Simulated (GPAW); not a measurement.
# CdTe (F-43m) in GPAW: a series of runs, part 3 of 3

GPAW 26.7.0. The steps go on from the part before.

## (7) Equation of state, LDA

The input, run.py:

```python
from ase.eos import EquationOfState
from ase.io import Trajectory, read
from ase.units import GPa
from gpaw import GPAW, PW

atoms = read('CdTe.cif')

traj = Trajectory('eos.traj', 'w')
volumes, energies = [], []
for x in [0.94, 0.96, 0.98, 1.0, 1.02, 1.04, 1.06]:
    a = atoms.copy()
    a.set_cell(atoms.cell * x**(1 / 3), scale_atoms=True)
    calc = GPAW(mode=PW(800),
                xc='LDA',
                kpts={'size': (6, 6, 6), 'gamma': True},
                occupations={'name': 'fermi-dirac', 'width': 0.05},
                setups='hgh',
                nbands=-9,
                convergence={'density': 1e-05, 'energy': 1e-05},
                maxiter=150,
                txt=f'eos-{x:.2f}.txt')
    a.calc = calc
    energies.append(a.get_potential_energy(force_consistent=True))
    volumes.append(a.get_volume())
    p = -a.get_stress()[:3].mean() / GPa
    calc.write(f'eos-{x:.2f}.gpw')
    traj.write(a)
    print(f'{x:.2f} {volumes[-1]:10.4f} A^3 {energies[-1]:14.6f} eV {p:9.3f} GPa', flush=True)

v0, e0, B = EquationOfState(volumes, energies, eos='birchmurnaghan').fit()
print(f'V0 = {v0:.4f} A^3, E0 = {e0:.6f} eV, B0 = {B / GPa:.2f} GPa')
```

The input, CdTe.cif:

```cif
data_CdTe
_cell_length_a 4.53255447
_cell_length_b 4.53255447
_cell_length_c 4.53255447
_cell_angle_alpha 60.00000000
_cell_angle_beta 60.00000000
_cell_angle_gamma 60.00000000
_space_group_name_H-M_alt 'P1'
_space_group_name_Hall 'P 1'
_space_group_IT_number 1
loop_
_space_group_symop_operation_xyz
'x,y,z'
loop_
_atom_site_label
_atom_site_type_symbol
_atom_site_symmetry_multiplicity
_atom_site_Wyckoff_symbol
_atom_site_fract_x
_atom_site_fract_y
_atom_site_fract_z
_atom_site_occupancy
Te1 Te 1 a 0.7500000000 0.7500000000 0.7500000000 1
Cd1 Cd 1 a 0.0000000000 0.0000000000 0.0000000000 1
```

Potentials or basis: HGH pseudopotentials, pw.

Run with:

```
$ OMP_NUM_THREADS=1 python run.py
```

The program printed:

```text
__  _  _
 | _ |_)|_||  |
 |__||  | ||/\| - 26.7.0

Input parameters:
  mode=PW(ecut=800.0),
  convergence={'density': 1e-05, 'energy': 1e-05},
  kpts=MonkhorstPack(size=(6, 6, 6), gamma=True),
  maxiter=150,
  nbands=-9,
  occupations=Occupations(name='fermi-dirac', width=0.05),
  setups={'default': 'hgh'},
  xc=XC(name='LDA')

Diagonalizing LCAO Hamiltonian
Converting LCAO to pw mode

                          Te

       Cd

Atoms  # Å, Bohr magnetons
|   | symbol |        x |        y |        z |    initial magnetic moments |
|---|--------|----------|----------|----------|-----------------------------|
| 0 |     Te | 6.660041 | 3.845177 | 2.718950 | ( 0.0000,  0.0000,  0.0000) |
| 1 |     Cd | 0.000000 | 0.000000 | 0.000000 | ( 0.0000,  0.0000,  0.0000) |

Unit cell  # Å
| periodic |        x |        y |        z |  lengths |    angles |
|----------|----------|----------|----------|----------|-----------|
|      yes | 4.440027 | 0.000000 | 0.000000 | 4.440027 | 60.000000 |
|      yes | 2.220014 | 3.845177 | 0.000000 | 4.440027 | 60.000000 |
|      yes | 2.220014 | 1.281726 | 3.625267 | 4.440027 | 60.000000 |

Number of symmetries: 24
Symmetry operations  # r_c * U_cc + t_c -> r_c
|    | kind |            matrix            |
|----|------|------------------------------|
|  0 |  E   |  1, 0, 0,  0, 1, 0,  0, 0, 1 |
|  1 |  σ   |  1, 0, 0,  0, 0, 1,  0, 1, 0 |
|  2 |  σ   |  1, 0,-1,  0, 1,-1,  0, 0,-1 |
|  3 |  C3  |  1, 0,-1,  0, 0,-1,  0, 1,-1 |
|  4 |  C3  |  1,-1, 0,  0,-1, 1,  0,-1, 0 |
|  5 |  σ   |  1,-1, 0,  0,-1, 0,  0,-1, 1 |
|  6 |  σ   |  0, 1, 0,  1, 0, 0,  0, 0, 1 |
|  7 |  C3  |  0, 1, 0,  0, 0, 1,  1, 0, 0 |
|  8 |  C2  |  0, 1,-1,  1, 0,-1,  0, 0,-1 |
|  9 |  S4  |  0, 1,-1,  0, 0,-1,  1, 0,-1 |
| 10 |  C3  |  0, 0, 1,  1, 0, 0,  0, 1, 0 |
| 11 |  σ   |  0, 0, 1,  0, 1, 0,  1, 0, 0 |
| 12 |  S4  |  0, 0,-1,  1, 0,-1,  0, 1,-1 |
| 13 |  C3  |  0, 0,-1,  0, 1,-1,  1, 0,-1 |
| 14 |  S4  |  0,-1, 1,  1,-1, 0,  0,-1, 0 |
| 15 |  C2  |  0,-1, 1,  0,-1, 0,  1,-1, 0 |
| 16 |  C3  |  0,-1, 0,  1,-1, 0,  0,-1, 1 |
| 17 |  S4  |  0,-1, 0,  0,-1, 1,  1,-1, 0 |
| 18 |  S4  | -1, 1, 0, -1, 0, 1, -1, 0, 0 |
| 19 |  C3  | -1, 1, 0, -1, 0, 0, -1, 0, 1 |
| 20 |  C3  | -1, 0, 1, -1, 1, 0, -1, 0, 0 |
| 21 |  S4  | -1, 0, 1, -1, 0, 0, -1, 1, 0 |
| 22 |  σ   | -1, 0, 0, -1, 1, 0, -1, 0, 1 |
| 23 |  C2  | -1, 0, 0, -1, 0, 1, -1, 1, 0 |

BZ-sampling:
  Number of BZ points: 216
  Number of IBZ points: 16

  Monkhorst-Pack size: [6, 6, 6]
  Monkhorst-Pack shift: [0.08333333333333333, 0.08333333333333333, 0.08333333333333333]

K-points  # in reciprocal-cell coordinates
[... 62 lines left out ...]
      Local part coeffs: -1.79684
      Projectors:
          l=0, rc=0.82847
          l=1, rc=0.97287
          l=2, rc=1.24095
      Diagonal coefficients of nonlocal parts:
          l=0:  1.48529, -0.42475, -0.40799
          l=1:  0.46921, -0.44811
          l=2:  0.06541

    LCAO basis set for Cd:
      Name: atompaw.sz
      This basis set was not loaded from a file
      Number of radial functions: 1
      Number of spherical harmonics: 1
        l=0, rc=8.9500 Bohr: 1s e=-0.217 f=2.000
      Number of RI-basis functions 0

Reference energy: 0.000000  # eV

eigensolver:
  PPCG
  Converge bands: occupied
  niter=2

density mixing:
  MSR1-Mixer
  Pratt-step length: 0.05
  Maximum mixing coefficient: 0.75
  Old densities: 10
  SVD Regularization: 0.005
  Good broyden scale: 1.0
  Trust region scale: 1.0
  Backstep threshold: 4.0
  History deletion threshold: 6.0
  Fourier metric: weight=20.0, sigma=0.015

occupation numbers:
  Fermi-Dirac:
    width: 0.0500  # eV

poisson solver:
  ecut: 6400.0  # eV

xc functional:
  name: None

convergence criteria:
- Maximum integral of absolute [dens]ity change: 1e-05 electrons / valence electron
- Maximum [total energy] change in last 3 cyles: 1e-05 eV / valence electron
- Maximum integral of absolute [eigenst]ate change: 4e-08 eV^2 / valence electron
maximum number of iterations: 150

SCF iterations
|iter     | |      energy | eigst |  dens |
|---------|-|-------------|-------|-------|
|iter:   1| | -254.100701 | +0.02 |       |
|iter:   2| | -254.091054 | -2.17 | -0.97 |
|iter:   3| | -254.012180 | -2.17 | -1.00 |
|iter:   4| | -254.012620 | -3.79 | -1.63 |
|iter:   5| | -254.012875 | -4.87 | -2.11 |
|iter:   6| | -254.012886 | -6.68 | -2.90 |
|iter:   7| | -254.012886c| -7.92c| -3.69 |
|iter:   8| | -254.012886c| -8.45c| -4.47 |
|iter:   9| | -254.012886c| -9.26c| -5.57c|

Converged in 9 steps
Energy contributions relative to reference atoms: (reference = 0.000000)

Energy contributions:
  Kinetic:          82.848042
  Coulomb:        -298.169033
  Zero:             22.901128
  External:          0.000000
  Xc:              -61.593023
  Entropy:          -0.000000
  Spinorbit:         0.000000
  ----------------------------
  Free energy:    -254.012886
  Extrapolated:   -254.012886

dipole moment: (-2.581802, -1.490604, -1.054016)  # |e|*Ang

Fermi level: 2.346
Eigenvalues  # (at kpt = [0.000, 0.000, 0.000])
| band index |      eig [eV] | occ [0-2] |
|------------|---------------|-----------|
|          0 |        -9.840 |     2.000 |
|          1 |         1.583 |     2.000 |
|          2 |         1.583 |     2.000 |
|          3 |         1.583 |     2.000 |
|          4 |         3.051 |     0.000 |
|          5 |         6.484 |     0.000 |
|          6 |         6.484 |     0.000 |
|          7 |         6.484 |     0.000 |
|          8 |         9.684 |     0.000 |
|          9 |        11.289 |     0.000 |
|         10 |        11.289 |     0.000 |
|         11 |        12.419 |     0.000 |
|         12 |        12.419 |     0.000 |

Gap: 1.469 eV
Transition (v -> c):
  (s=0, k=0, n=3, [0.00, 0.00, 0.00]) -> (s=0, k=0, n=4, [0.00, 0.00, 0.00])
No difference between direct/indirect transitions

Stress tensor  # eV/Ang^3
|        x |         y |         z |
|----------|-----------|-----------|
| 0.030104 |  0.000000 |  0.000000 |
| 0.000000 |  0.030104 | -0.000000 |
| 0.000000 | -0.000000 |  0.030104 |

# Writing to eos-0.94.gpw (mode='')
```

eos-0.96.txt:

```text
SCF iterations
|iter     | |      energy | eigst |  dens |
|---------|-|-------------|-------|-------|
|iter:   1| | -254.059981 | -0.00 |       |
|iter:   2| | -254.049868 | -2.18 | -0.97 |
|iter:   3| | -253.969721 | -2.20 | -1.00 |
|iter:   4| | -253.970218 | -3.79 | -1.63 |
|iter:   5| | -253.970471 | -4.90 | -2.12 |
|iter:   6| | -253.970484 | -6.68 | -2.88 |
|iter:   7| | -253.970484c| -7.94c| -3.70 |
[... 39 lines left out ...]
Transition (v -> c):
  (s=0, k=0, n=3, [0.00, 0.00, 0.00]) -> (s=0, k=0, n=4, [0.00, 0.00, 0.00])
No difference between direct/indirect transitions

Stress tensor  # eV/Ang^3
|         x |         y |         z |
|-----------|-----------|-----------|
|  0.034240 | -0.000000 | -0.000000 |
| -0.000000 |  0.034240 | -0.000000 |
| -0.000000 | -0.000000 |  0.034240 |

# Writing to eos-0.96.gpw (mode='')
```

What came out:

| Property | Result |
| --- | --- |
| Equilibrium volume | outside the volumes run |

Energy against volume, from the lowest point:
```
volume (Å³/atom)  energy (meV/atom)
          30.947               0.00
          31.605              21.20
          32.263              44.94
          32.922              70.89
          33.580              98.74
          34.239             128.24
          34.897             159.14
```

Caveat: HGH potentials are hard and often keep d shells in the core, so these values are rough.

## (8) Summary

```csv
task,level,potentials or basis,spin,band path,band points,data set,eigensolver,spin axis theta (degrees),gap on the mesh (eV),pressure (GPa)
band structure,PBE,"GPAW PAW data sets (gpaw-data 1.2.1), other valence, pw",off,"GXWKGLUWLK,UX",80,Te 16,-,-,0.88,3.1
equation of state,LDA,"the program's PAW data sets (release 1.2.1) made for this functional, other valence, pw",off,-,-,Te 16,-,-,-,-
band structure,TPSS,"GPAW PAW data sets (gpaw-data 1.2.1), pw","SOC, no magnetisation","GXWKGLUWLK,UX",60,-,davidson,0,0.77,3.3
equation of state,rSCAN,"GPAW PAW data sets (gpaw-data 1.2.1), pw",off,-,-,-,-,-,-,-
band structure,BEEF-vdW,"GPAW PAW data sets (gpaw-data 1.2.1), pw","SOC, no magnetisation","GXWKGLUWLK,UX",60,-,-,0,0.67,-
```

Alike in all rows: cell as given; k mesh 6 × 6 × 6; cutoff (eV) 600; smearing fermi-dirac 0.05 eV.

Caveats: the PAW data sets were made with another functional, which shifts forces and pressure a little (some runs); spin-orbit coupling was added after a scalar SCF, so levels and gaps hold it while energy, forces, pressure and moments don't (some runs); this program's spin-orbit splittings come out too wide for heavy elements (some runs); spin-orbit coupling is left out, which moves the levels of the heavy elements (some runs); the minimum lies near or beyond the end of the volumes run (some runs).

Total energies depend on the potentials used, so only differences within one code and one set of settings carry meaning.

## (9) How close it comes

Step 2. Measured gap of CdTe: 1.607 eV (0 K; a printed reference work, data compilation). This calculation gives 0.88 eV (-0.72 eV). Spin-orbit coupling on Cd, Te is left out. The value is that of PBE, without temperature or zero-point motion. Semilocal functionals fall short of measured gaps as a rule.

Step 3. Measured bulk modulus of CdTe: 42 GPa (powder; quoted in “Multiscale insight into the Cd1-xZnxTe vibrational-mechanical properties -- High-pressure experiments and ab initio calculations”, 2023, arxiv:2306.14539). This calculation gives 47 GPa (+12.8 %). The fit is for a static lattice scaled at fixed shape and fixed fractional positions.

Step 4. A measured gap of CdTe is 1.607 eV (0 K; a printed reference work, data compilation); the calculated 0.77 eV misses it by -0.84 eV. The value is that of TPSS, without temperature or zero-point motion.

Step 6. Against the measured gap of CdTe, 1.607 eV (0 K; a printed reference work, data compilation), the calculated 0.67 eV is off by -0.94 eV. The value is that of BEEF-vdW, without temperature or zero-point motion.
